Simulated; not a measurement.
# LaHg₂ under several functionals and dispersion corrections (calculated)

Starting cell:

```cif
data_structure
_symmetry_space_group_name_H-M 'P6/mmm'
_symmetry_Int_Tables_number 191
_cell_length_a 5.0707
_cell_length_b 5.0707
_cell_length_c 3.4924
_cell_angle_alpha 90.000
_cell_angle_beta 90.000
_cell_angle_gamma 120.000
_cell_volume 77.77
loop_
_atom_site_label
_atom_site_type_symbol
_atom_site_symmetry_multiplicity
_atom_site_Wyckoff_symbol
_atom_site_fract_x
_atom_site_fract_y
_atom_site_fract_z
_atom_site_occupancy
La1 La 1 a 0.00000 0.00000 0.00000 1
Hg1 Hg 2 d 0.33333 0.66667 0.50000 1
```

Plane waves and PAW, scalar-relativistic (no spin–orbit coupling), 6×6×8 k-mesh. No spin polarisation. In the setting of the table the starting cell (space group P6/mmm) has 5.071 × 5.071 × 3.492 Å, angles 90.0 / 90.0 / 120.0°. Each functional was followed to zero pressure with shape and atoms relaxed, then fitted over four more volumes within ±4 % of it.

(1) What cell, stiffness and gap does each give?

## Answers

(1) 
| functional | V0 (Å³/atom) | cell | B0 (GPa) | B′ from the pressures | gap on the mesh | cutoff (eV) |
| --- | --- | --- | --- | --- | --- | --- |
| revPBE + D4 | 25.67 | 5.082 × 5.082 × 3.446 Å, angles 90.0 / 90.0 / 120.0° | 49 | – | zero (metallic on this mesh) | 420 |
| PBE + D3(BJ) | 25.41 | 5.063 × 5.063 × 3.432 Å, angles 90.0 / 90.0 / 120.0° | 51 | – | zero (metallic on this mesh) | 420 |
| r2SCAN + D3(BJ)-ATM | 25.94 | 5.033 × 5.033 × 3.545 Å, angles 90.0 / 90.0 / 120.0° | 60 | 3.7 | zero (metallic on this mesh) | 500 |
| RPBE + D4 | 25.61 | 5.099 × 5.099 × 3.415 Å, angles 90.0 / 90.0 / 120.0° | 49 | – | zero (metallic on this mesh) | 420 |

The volumes span 2.1 %, from PBE + D3(BJ) to r2SCAN + D3(BJ)-ATM. The stiffness doesn't follow the volume steadily: stiffest r2SCAN + D3(BJ)-ATM (60 GPa at 25.94 Å³/atom), softest revPBE + D4 (49 GPa at 25.67 Å³/atom) and RPBE + D4 (49 GPa at 25.61 Å³/atom), yet r2SCAN + D3(BJ)-ATM is stiffer than RPBE + D4 in a larger cell (60 against 49 GPa). B′ is left blank where a third-order fit to these five points leaves it in doubt. Pairwise dispersion terms leave out the screening by a metal's electrons, and so tend to pull metals in too far. Of 5 runs of this kind 1 is left out: 1 is in doubt (a loose fit, a gap or moment that comes and goes along the fit, no cell at zero pressure, a state that may not be the lowest or a known fault).

Points behind the fit for revPBE + D4:

```csv
V (Å³/atom),E − Emin (meV/atom),P (GPa)
24.661,6.34,2.20
25.175,1.41,0.95
25.689,0.00,0.02
26.203,1.55,-0.96
26.716,6.20,-1.91
```

The close agreement in volume hides a difference in shape. Relative to the starting cell, the three GGA-based runs shorten c, whereas r2SCAN + D3(BJ)-ATM lengthens it to 3.545 Å and gives the smallest a, so opposing changes partly cancel in the volume. The structure stacks honeycomb Hg nets with La between them. Charge transfer from electropositive La partly fills Hg 6p states and supports bonding within the nets, while La–Hg attraction and Hg–Hg contacts between nets act along c. The axial spacing is therefore probably the more sensitive to how each method balances metallic bonding against dispersion among the polarisable Hg shells. Because functional and correction change together, the larger c and higher stiffness of r2SCAN + D3(BJ)-ATM can't be assigned to either alone. The metallic result is no test of the functionals: one formula unit per cell holds an odd number of electrons, which without spin polarisation must leave a band partly filled. Nothing here establishes stability against other La–Hg phases.

Run times: 24 of the runs behind this (inputs of 3 atoms) took 3.5 to 16 s of wall time each (median 5.7 s), on 4 threads of Arm Neoverse V1. Launch command: `dft run input.yaml --threads 4 --pin off --max-ram 6144MiB --backend cpu --events-out ev --progress --plain --runs-dir out`. The hosts were shared, so the times are rough. The program was a development build.
